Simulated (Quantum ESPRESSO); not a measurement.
# AlAs (F-43m) in Quantum ESPRESSO: further runs

Aim: see how the results for AlAs move with the level of theory and the settings. Levels: PBE, LDA. Tasks: phonons.

Everything below comes from runs of Quantum ESPRESSO 7.5. Logs are shortened: lines on timing, memory, paths and dates and some standing lists are left out, and cuts for length are marked.

**Experimental background.**

From a printed reference work, textbook, for a bulk crystal of AlAs: high-frequency dielectric constant 8.16.

The results are compared with them further down.

## (1) The crystal as given

It takes space group F-43m (No. 216, cubic). Conventional cell: a = 5.661 Å, b = 5.661 Å, c = 5.661 Å, α = 90.00°, β = 90.00°, γ = 90.00°. Around As (site symmetry -43m) lie 4 Al at 2.45 Å. Al (site symmetry -43m) is surrounded by 4 As at 2.45 Å.

## (2) Phonons, PBE

Input file pw.in:

```
&CONTROL
  calculation = 'scf'
  prefix = 'pwscf'
  outdir = './tmp'
  pseudo_dir = './pseudo'
  tprnfor = .true.
  tstress = .true.
  disk_io = 'low'
/
&SYSTEM
  ibrav = 0
  nat = 2
  ntyp = 2
  ecutwfc = 55
  ecutrho = 440
  nbnd = 9
  occupations = 'smearing'
  smearing = 'fd'
  degauss = 0.00367493
/
&ELECTRONS
  conv_thr = 4d-10
  electron_maxstep = 120
  mixing_beta = 0.5
/
ATOMIC_SPECIES
As    74.9216 As.pbe-n-rrkjus_psl.0.2.UPF
Al    26.9815 Al.pbe-n-kjpaw_psl.1.0.0.UPF
CELL_PARAMETERS angstrom
   0.0000000000    2.8304000000    2.8304000000
   2.8304000000    0.0000000000    2.8304000000
   2.8304000000    2.8304000000    0.0000000000
ATOMIC_POSITIONS crystal
As     0.7500000000    0.7500000000    0.7500000000
Al     0.0000000000    0.0000000000    0.0000000000
K_POINTS automatic
6 6 6 1 1 1
```

Input file relax.in:

```
&CONTROL
  calculation = 'vc-relax'
  prefix = 'pwscf'
  outdir = './tmp'
  pseudo_dir = './pseudo'
  tprnfor = .true.
  tstress = .true.
  disk_io = 'low'
  nstep = 40
  forc_conv_thr = 0.0001
  etot_conv_thr = 1d-06
/
&SYSTEM
  ibrav = 0
  nat = 2
  ntyp = 2
  ecutwfc = 55
  ecutrho = 440
  nbnd = 9
  occupations = 'smearing'
  smearing = 'fd'
  degauss = 0.00367493
/
&ELECTRONS
  conv_thr = 4d-10
  electron_maxstep = 120
  mixing_beta = 0.5
/
&IONS
  ion_dynamics = 'bfgs'
/
&CELL
  cell_dynamics = 'bfgs'
  press = 0
  press_conv_thr = 0.2
/
ATOMIC_SPECIES
As    74.9216 As.pbe-n-rrkjus_psl.0.2.UPF
Al    26.9815 Al.pbe-n-kjpaw_psl.1.0.0.UPF
CELL_PARAMETERS angstrom
   0.0000000000    2.8304000000    2.8304000000
   2.8304000000    0.0000000000    2.8304000000
   2.8304000000    2.8304000000    0.0000000000
ATOMIC_POSITIONS crystal
As     0.7500000000    0.7500000000    0.7500000000
Al     0.0000000000    0.0000000000    0.0000000000
K_POINTS automatic
6 6 6 1 1 1
```

Input file scf2.in:

```
&CONTROL
  calculation = 'scf'
  prefix = 'pwscf'
  outdir = './tmp'
  pseudo_dir = './pseudo'
  tprnfor = .true.
  tstress = .true.
  disk_io = 'low'
/
&SYSTEM
  ibrav = 0
  nat = 2
  ntyp = 2
  ecutwfc = 55
  ecutrho = 440
  nbnd = 9
  occupations = 'fixed'
/
&ELECTRONS
  conv_thr = 1d-13
  electron_maxstep = 120
  mixing_beta = 0.5
  startingpot = 'file'
  startingwfc = 'file'
/
ATOMIC_SPECIES
As    74.9216 As.pbe-n-rrkjus_psl.0.2.UPF
Al    26.9815 Al.pbe-n-kjpaw_psl.1.0.0.UPF
CELL_PARAMETERS angstrom
   0.0000000000    2.8661053198    2.8661053198
   2.8661053198    0.0000000000    2.8661053198
   2.8661053198    2.8661053198    0.0000000000
ATOMIC_POSITIONS crystal
As     0.7500000000    0.7500000000    0.7500000000
Al     0.0000000000    0.0000000000    0.0000000000
K_POINTS automatic
6 6 6 1 1 1
```

Input file ph.in:

```
phonons of AlAs
&INPUTPH
  prefix = 'pwscf'
  outdir = './tmp'
  tr2_ph = 1d-16
  fildyn = 'dyn'
  niter_ph = 60
  alpha_mix(1) = 0.7
  epsil = .true.
/
0.0000000000 0.0000000000 0.0000000000
```

Input file dynmat.in:

```
&INPUT
  fildyn = 'dyn'
  asr = 'crystal'
  lperm = .true.
  filout = 'dynmat.disp'
  fileig = 'dynmat.eig'
/
```

Input file dynmat_lo.in:

```
&INPUT
  fildyn = 'dyn'
  asr = 'crystal'
  filout = 'dynmat_lo.disp'
  fileig = 'dynmat_lo.eig'
  q(1) = 0
  q(2) = 0
  q(3) = 1
/
```

Potentials or basis: SSSP 1.3 efficiency PBE.

On the command line:

```bash
$ OMP_NUM_THREADS=1 pw.x -in pw.in > pw.out
$ OMP_NUM_THREADS=1 pw.x -in relax.in > relax.out
$ OMP_NUM_THREADS=1 pw.x -in scf2.in > scf2.out
$ OMP_NUM_THREADS=1 ph.x -in ph.in > ph.out
$ OMP_NUM_THREADS=1 dynmat.x -in dynmat.in > dynmat.out
$ OMP_NUM_THREADS=1 dynmat.x -in dynmat_lo.in > dynmat_lo.out
```

pw.out:

```text
This program is part of the open-source Quantum ESPRESSO suite
     for quantum simulation of materials; please cite
         "P. Giannozzi et al., J. Phys.:Condens. Matter 21 395502 (2009);
         "P. Giannozzi et al., J. Phys.:Condens. Matter 29 465901 (2017);
         "P. Giannozzi et al., J. Chem. Phys. 152 154105 (2020);
     in publications or presentations arising from this work. More details at

     file Al.pbe-n-kjpaw_psl.1.0.0.UPF: wavefunction(s)  3S 3P renormalized
     Message from routine setup:
     using ibrav=0 with symmetry is DISCOURAGED, use correct ibrav instead

     G-vector sticks info
     --------------------
     sticks:   dense  smooth     PW     G-vecs:    dense   smooth      PW
     Sum        1735     859    265                47831    16865    2891

     Using Slab Decomposition

     bravais-lattice index     =            0
     lattice parameter (alat)  =       7.5642  a.u.
     unit-cell volume          =     306.0343 (a.u.)^3
     number of atoms/cell      =            2
     number of atomic types    =            2
     number of electrons       =         8.00
     number of Kohn-Sham states=            9
     kinetic-energy cutoff     =      55.0000  Ry
     charge density cutoff     =     440.0000  Ry
     scf convergence threshold =      4.0E-10
     mixing beta               =       0.5000
     number of iterations used =            8  plain     mixing
     Exchange-correlation= SLA  PW   PBX  PBC
                           (   1   4   3   4   0   0   0)

     celldm(1)=   7.564177  celldm(2)=   0.000000  celldm(3)=   0.000000
     celldm(4)=   0.000000  celldm(5)=   0.000000  celldm(6)=   0.000000

     crystal axes: (cart. coord. in units of alat)
               a(1) = (   0.000000   0.707107   0.707107 )
               a(2) = (   0.707107   0.000000   0.707107 )
               a(3) = (   0.707107   0.707107   0.000000 )

     reciprocal axes: (cart. coord. in units 2 pi/alat)
               b(1) = ( -0.707107  0.707107  0.707107 )
               b(2) = (  0.707107 -0.707107  0.707107 )
               b(3) = (  0.707107  0.707107 -0.707107 )

     PseudoPot. # 1 for As read from file:
     As.pbe-n-rrkjus_psl.0.2.UPF
     Pseudo is Ultrasoft + core correction, Zval =  5.0
     Generated using "atomic" code by A. Dal Corso  v.5.0.99 svn rev. 10869
     Using radial grid of 1209 points,  4 beta functions with:
                l(1) =   0
                l(2) =   0
                l(3) =   1
                l(4) =   1
     Q(r) pseudized with 0 coefficients

     PseudoPot. # 2 for Al read from file:
     Al.pbe-n-kjpaw_psl.1.0.0.UPF
     Pseudo is Projector augmented-wave + core cor, Zval =  3.0
     Generated using "atomic" code by A. Dal Corso  v.5.1
     Shape of augmentation charge: PSQ
     Using radial grid of 1135 points,  6 beta functions with:
                l(1) =   0
                l(2) =   0
                l(3) =   1
                l(4) =   1
                l(5) =   2
                l(6) =   2
     Q(r) pseudized with 0 coefficients

     atomic species   valence    mass     pseudopotential
     As                5.00    74.92160     As( 1.00)
     Al                3.00    26.98150     Al( 1.00)

     24 Sym. Ops. (no inversion) found

   Cartesian axes

     site n.     atom                  positions (alat units)
         1        As     tau(   1) = (   1.0606602   1.0606602   1.0606602  )
         2        Al     tau(   2) = (   0.0000000   0.0000000   0.0000000  )

     number of k points=    28  Fermi-Dirac smearing, width (Ry)=  0.0037
                       cart. coord. in units 2pi/alat
        k(    1) = (   0.0589256   0.0589256   0.0589256), wk =   0.0185185
        k(    2) = (   0.1767767   0.1767767  -0.0589256), wk =   0.0555556
        k(    3) = (   0.2946278   0.2946278  -0.1767767), wk =   0.0555556
        k(    4) = (  -0.2946278  -0.2946278   0.4124790), wk =   0.0555556
        k(    5) = (  -0.1767767  -0.1767767   0.2946278), wk =   0.0555556
        k(    6) = (  -0.0589256  -0.0589256   0.1767767), wk =   0.0555556
[... 20 lines left out ...]
        k(   27) = (   0.2946278   0.2946278   0.2946278), wk =   0.0185185
        k(   28) = (  -0.2946278  -0.2946278   0.8838835), wk =   0.0555556

     Dense  grid:    47831 G-vectors     FFT dimensions: (  54,  54,  54)

     Smooth grid:    16865 G-vectors     FFT dimensions: (  36,  36,  36)

     Initial potential from superposition of free atoms

     starting charge       7.9975, renormalised to       8.0000
     Starting wfcs are    8 randomized atomic wfcs +    1 random wfcs

     Self-consistent Calculation

     iteration #  1     ecut=    55.00 Ry     beta= 0.50
     Davidson diagonalization with overlap
     ethr =  1.00E-02,  avg # of iterations =  5.6

     Threshold (ethr) on eigenvalues was too large:
     Diagonalizing with lowered threshold

     Davidson diagonalization with overlap
     ethr =  8.02E-04,  avg # of iterations =  1.4

     total energy              =     -57.76603249 Ry
     estimated scf accuracy    <       0.06454370 Ry

     iteration #  2     ecut=    55.00 Ry     beta= 0.50
     Davidson diagonalization with overlap
     ethr =  8.07E-04,  avg # of iterations =  1.0

     total energy              =     -57.77251265 Ry
     estimated scf accuracy    <       0.00621973 Ry

     iteration #  3     ecut=    55.00 Ry     beta= 0.50
     Davidson diagonalization with overlap
     ethr =  7.77E-05,  avg # of iterations =  2.8

     total energy              =     -57.77264941 Ry
     estimated scf accuracy    <       0.00094565 Ry

     iteration #  4     ecut=    55.00 Ry     beta= 0.50
     Davidson diagonalization with overlap
     ethr =  1.18E-05,  avg # of iterations =  3.6

     total energy              =     -57.77268321 Ry
     estimated scf accuracy    <       0.00000905 Ry

     iteration #  5     ecut=    55.00 Ry     beta= 0.50
     Davidson diagonalization with overlap
     ethr =  1.13E-07,  avg # of iterations =  2.9

     total energy              =     -57.77268543 Ry
     estimated scf accuracy    <       0.00000097 Ry

     iteration #  6     ecut=    55.00 Ry     beta= 0.50
     Davidson diagonalization with overlap
     ethr =  1.22E-08,  avg # of iterations =  1.4

     total energy              =     -57.77268557 Ry
     estimated scf accuracy    <       0.00000003 Ry

     iteration #  7     ecut=    55.00 Ry     beta= 0.50
     Davidson diagonalization with overlap
     ethr =  3.74E-10,  avg # of iterations =  2.6

     total energy              =     -57.77268559 Ry
     estimated scf accuracy    <       0.00000001 Ry

     iteration #  8     ecut=    55.00 Ry     beta= 0.50
     Davidson diagonalization with overlap
     ethr =  1.71E-10,  avg # of iterations =  1.1

     End of self-consistent calculation

          k = 0.0589 0.0589 0.0589 (  2097 PWs)   bands (ev):

    -6.9220   4.0923   4.7962   4.7962   7.4629   9.2855   9.3041   9.3041
    13.5619

          k = 0.1768 0.1768-0.0589 (  2095 PWs)   bands (ev):

    -6.5726   2.2580   3.9637   4.6701   8.0857   9.5646   9.5901  10.6732
    12.4735

          k = 0.2946 0.2946-0.1768 (  2102 PWs)   bands (ev):

    -5.8740   0.1119   3.5488   4.2166   7.6496   9.6694   9.7682  12.4259
    13.5695

          k =-0.2946-0.2946 0.4125 (  2102 PWs)   bands (ev):

    -5.5447  -0.6101   3.5870   3.9217   7.4959   9.3562   9.8484  12.9269
    14.7689

          k =-0.1768-0.1768 0.2946 (  2105 PWs)   bands (ev):

    -6.1161   0.7348   3.9806   3.9949   7.7714   9.4334  10.2326  11.4340
    13.4994

          k =-0.0589-0.0589 0.1768 (  2098 PWs)   bands (ev):

    -6.7429   3.0986   4.3814   4.4838   8.1817   8.8139   9.9607  10.1035
    12.3946

          k = 0.2946 0.0589 0.0589 (  2095 PWs)   bands (ev):

    -6.4005   2.0202   3.8098   3.8262   8.0086   8.9922  10.6721  10.9814
    12.3452

          k = 0.4125 0.1768-0.0589 (  2103 PWs)   bands (ev):

    -5.8186   0.6343   2.7532   3.5170   8.0503   9.3066  10.3592  11.8845
    14.0281

          k =-0.1768-0.4125 0.5303 (  2109 PWs)   bands (ev):

    -5.3136  -0.3587   2.1725   3.3371   8.1403   9.6197  11.5077  12.0287
    13.8859

          k =-0.0589-0.2946 0.4125 (  2105 PWs)   bands (ev):

    -5.6125   0.2051   2.1863   3.7317   8.6410   9.4599  10.8441  11.5954
    13.5086

          k = 0.0589-0.1768 0.2946 (  2098 PWs)   bands (ev):

    -6.2500   1.3922   3.3456   4.2289   8.4406   9.1888  10.5036  10.6539
    12.7295

          k = 0.5303 0.0589 0.0589 (  2112 PWs)   bands (ev):

    -5.4333   0.1134   2.7000   2.9597   6.8404   7.8364  13.0995  13.4103
    15.3306

          k =-0.0589-0.5303 0.6482 (  2122 PWs)   bands (ev):

    -5.0557  -0.3428   1.9637   2.6400   7.2581   8.5857  12.6358  14.1206
    14.8270

          k = 0.0589-0.4125 0.5303 (  2119 PWs)   bands (ev):

    -5.1586  -0.2169   1.5083   3.1085   7.9328  10.5973  11.6332  12.4652
    13.1019

          k = 0.1768-0.2946 0.4125 (  2108 PWs)   bands (ev):

    -5.5792  -0.2743   2.9451   3.7967   8.1095   9.2080  10.4898  12.2663
    14.3039

          k =-0.6482 0.0589 0.0589 (  2109 PWs)   bands (ev):

    -5.0719  -0.4415   2.4568   2.7707   6.5454   7.5074  14.5012  14.5875
    16.0287

          k =-0.5303 0.1768-0.0589 (  2108 PWs)   bands (ev):

    -5.3677   0.0271   2.2623   2.9343   7.5451   8.8531  11.3909  13.2680
    15.2220

          k =-0.4125 0.0589 0.0589 (  2097 PWs)   bands (ev):

    -5.9348   0.9940   3.1683   3.3237   7.3614   8.4775  11.6808  12.1597
    13.7451

          k = 0.1768 0.1768 0.1768 (  2100 PWs)   bands (ev):

    -6.4136   1.4884   4.3948   4.3948   7.4938   9.7919   9.7919  11.3460
    13.2149

          k = 0.2946 0.2946 0.0589 (  2102 PWs)   bands (ev):

    -5.9707   0.7238   2.7300   4.2750   8.4311   9.8912  10.1800  11.2267
    12.4120

          k =-0.2946-0.2946 0.6482 (  2113 PWs)   bands (ev):

    -5.3694  -0.0967   1.7224   3.6631   7.8918  10.7885  11.2457  12.2546
    13.3745

          k =-0.1768-0.1768 0.5303 (  2113 PWs)   bands (ev):

    -5.3411  -0.1722   2.1449   3.2610   7.4294  10.0478  11.2806  11.8322
    15.2526

          k = 0.4125 0.1768 0.1768 (  2109 PWs)   bands (ev):

    -5.7285   0.1651   3.0658   3.5719   7.8614   9.7251  10.8403  10.9208
    14.6588

          k =-0.1768-0.4125 0.7660 (  2115 PWs)   bands (ev):

    -5.2626  -0.1068   1.8079   2.9536   8.7629   9.5899  10.4977  13.1264
    13.6978

          k =-0.0589-0.2946 0.6482 (  2128 PWs)   bands (ev):

    -5.0393  -0.2268   1.6321   2.3938   8.5728  10.0561  10.8076  12.2108
    14.7468

          k =-0.7660 0.1768 0.1768 (  2119 PWs)   bands (ev):

    -5.0875  -0.2915   1.5466   3.0956   7.1412   9.8755  12.6681  12.8303
    14.2066

          k = 0.2946 0.2946 0.2946 (  2093 PWs)   bands (ev):

    -5.7129  -0.4017   4.0922   4.0922   7.0737   9.6075   9.6075  12.6860
    15.2452

          k =-0.2946-0.2946 0.8839 (  2109 PWs)   bands (ev):

    -5.4244  -0.4638   2.5810   3.7599   7.9438   9.6464  10.4556  13.0571
    14.3288

     the Fermi energy is     5.6643 ev

!    total energy              =     -57.77268559 Ry
     estimated scf accuracy    <          2.3E-10 Ry
     smearing contrib. (-TS)   =      -0.00000000 Ry
     internal energy E=F+TS    =     -57.77268559 Ry

     The total energy is F=E-TS. E is the sum of the following terms:
     one-electron contribution =       3.94604356 Ry
     hartree contribution      =       1.61336924 Ry
     xc contribution           =     -11.82970985 Ry
     ewald contribution        =     -16.82128693 Ry
     one-center paw contrib.   =     -34.68110162 Ry

     convergence has been achieved in   8 iterations

     Forces acting on atoms (cartesian axes, Ry/au):

     atom    1 type  1   force =    -0.00000000   -0.00000000    0.00000000
     atom    2 type  2   force =     0.00000000    0.00000000   -0.00000000

     Total force =     0.000000     Total SCF correction =     0.000000

     Computing stress (Cartesian axis) and pressure

          total   stress  (Ry/bohr**3)                   (kbar)     P=       27.50
   0.00018693   0.00000000   0.00000000           27.50        0.00        0.00
   0.00000000   0.00018693  -0.00000000            0.00       27.50       -0.00
   0.00000000  -0.00000000   0.00018693            0.00       -0.00       27.50

=------------------------------------------------------------------------------=
   JOB DONE.
=------------------------------------------------------------------------------=
```

Run time: 8 min. Hardware: 1 thread of Intel Xeon Platinum 8259CL at 2.50GHz (Skylake/Cascade Lake), shared host; peak memory 0.24 GiB.

What came out:

```
Free energy                                             : -786.0519 eV
Relaxed volume                                          : 23.54 Å³/atom
Relaxed cell                                            : a = 4.053 Å, b = 4.053 Å, c = 4.053 Å, α = 60.00°, β = 60.00°, γ = 60.00°
Space group after relaxing (to 0.05 Å)                  : F-43m (No. 216)
Pressure after relaxing                                 : 0.0 GPa
Electronic dielectric tensor (diagonal)                 : 9.60
Born charges (mean of the diagonal)                     : As -2.17; Al +2.16 e
Highest phonon frequency at Γ, LO-TO splitting left out : 347 cm⁻¹
Static dielectric tensor (diagonal)                     : 11.64
```

The path:
| step | energy change (eV) | largest force (eV/Å) | pressure (GPa) | volume (Å³) |
| --- | --- | --- | --- | --- |
| 1 | 0.0000 | 0.0000 | 2.75 | 45.35 |
| 2 | -0.0088 | 0.0000 | 1.68 | 45.99 |
| 3 | -0.0137 | 0.0000 | 0.57 | 46.70 |
| 4 | -0.0144 | 0.0000 | 0.02 | 47.07 |
| 5 | -0.0144 | 0.0000 | 0.00 | 47.09 |

Final structure:
```cif
data_structure
_symmetry_space_group_name_H-M 'P 1'
_symmetry_Int_Tables_number 1
_cell_length_a 4.0533
_cell_length_b 4.0533
_cell_length_c 4.0533
_cell_angle_alpha 60.000
_cell_angle_beta 60.000
_cell_angle_gamma 60.000
_cell_volume 47.09
loop_
_atom_site_label
_atom_site_type_symbol
_atom_site_fract_x
_atom_site_fract_y
_atom_site_fract_z
_atom_site_occupancy
As1 As 0.75000 0.75000 0.75000 1
Al1 Al 0.00000 0.00000 0.00000 1
```

Phonon frequencies in cm⁻¹ (negative: imaginary):
```csv
q point,frequencies
"(0.000, 0.000, 0.000)",-1 -1 -1 347 347 347
```

Electronic dielectric tensor:
```
9.60 0.00 0.00
0.00 9.60 0.00
0.00 0.00 9.60
```

Born effective charge tensors (e):
atom 1, As
```
-2.17  0.00  0.00
 0.00 -2.17  0.00
 0.00  0.00 -2.17
```
atom 2, Al
```
2.16 0.00 0.00
0.00 2.16 0.00
0.00 0.00 2.16
```

Optical modes at Γ, degenerate ones joined, polar ones without the macroscopic field:
```csv
cm⁻¹,components,symmetry,active in,"IR intensity, summed ((D/Å)²/amu)"
347,3,T2,IR and Raman,16.33
```

Zone-centre frequencies without and with the macroscopic field along z (cm⁻¹):
```tsv
	optical modes in rising order
without	347 347 347
with the field	347 347 382
```

Static dielectric tensor, electrons and zone-centre modes:
```
11.64  0.00  0.00
 0.00 11.64  0.00
 0.00  0.00 11.64
```

(Part 1 of 3 ends here.)
